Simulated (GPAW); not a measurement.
Crystal: VClO.

```xyz
6
Lattice="3.3000 0.0000 0.0000 0.0000 3.7800 0.0000 0.0000 0.0000 7.9100" Properties=species:S:1:pos:R:3 pbc="T T T"
V     1.6500    0.0000    7.0019
V     0.0000    1.8900    0.9081
Cl    0.0000    0.0000    5.3163
Cl    1.6500    1.8900    2.5937
O     0.0000    0.0000    0.3623
O     1.6500    1.8900    7.5477
```

Program: GPAW 26.7.0. Alike in all runs: spin collinear, ferromagnetic start; cell as given; smearing fermi-dirac 0.05 eV.

Problem. Order these runs on this cell by their pressure, lowest first.
A. level PBEsol; potentials or basis PAW data sets generated in the run's folder for this functional, pw; k mesh 8 × 7 × 4; cutoff (eV) 800; ranks 4; maxiter 150; mesh quality not flagged
B. level LDA; potentials or basis the program's PAW data sets (release 1.2.1) made for this functional, pw; k mesh 5 × 4 × 2; cutoff (eV) 600; maxiter 120; convergence default; mesh quality coarse
C. level LDA; potentials or basis the program's PAW data sets (release 1.2.1) made for this functional, pw; k mesh 5 × 5 × 3; cutoff (eV) 800; maxiter 150; band path GXSYGZURTZ,YT,UX,SR; band points 100; mesh quality coarse

Solution. B (-8.4 GPa), C (-6.4 GPa), A (-1.7 GPa).

Caveats: some runs use coarse meshes; the cutoff is short for stress and forces, so pressures can be off by a GPa or more (some runs).

Not every run made on this cell is shown here.

Wall time of the runs with 6 atoms in the input: PBEsol single point, 1.7 min on 4 MPI ranks of Intel Xeon 6975P-C (Granite Rapids); LDA single point, 2.1 min on one thread of Arm Neoverse V2; LDA band structure, 13 min on one thread of Intel Xeon Platinum 8259CL (Skylake/Cascade Lake). The times give a sense of scale, and aren't a controlled comparison. The hosts were shared with other jobs, which can slow a run.
